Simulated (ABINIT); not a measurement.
**Zr: equation of state with AM05**

Crystal: Zr.

```
Zr
1.0
    -1.81000    1.81000    1.81000
     1.81000   -1.81000    1.81000
     1.81000    1.81000   -1.81000
Zr
1
Direct
  0.00000 0.00000 0.00000
```

This isn't the form of Zr at room conditions, which is hcp.

```
Program             : ABINIT 10.8.3 (patched build)
Task                : equation of state
Functional          : AM05
Potentials or basis : JTH PAW PBE v2.0
Cutoff              : 544 eV
k mesh              : 10 × 10 × 10
Occupations         : fermi-dirac, width 0.05 eV
Spin                : no spin polarisation
```

```
Equilibrium volume : 21.73 Å³/atom (rough: see the caveat)
Bulk modulus       : 87 GPa (rough)
```

Energy against volume, from the lowest point:
| volume (Å³/atom) | energy (meV/atom) |
| --- | --- |
| 22.296 | 0.00 |
| 22.770 | 8.86 |
| 23.245 | 22.41 |
| 23.719 | 40.28 |
| 24.193 | 62.05 |
| 24.668 | 87.47 |
| 25.142 | 116.29 |

Run time: 100 s on 1 thread of Arm Neoverse N1, on a shared host, peak memory 0.13 GiB.

Caveat: pressures at fixed basis lie under the slope of the energies; the fit is doubtful: noisy points or a state that changes with volume; the minimum lies near or beyond the end of the volumes run; the PAW data sets were made with another functional, which shifts forces and pressure a little.
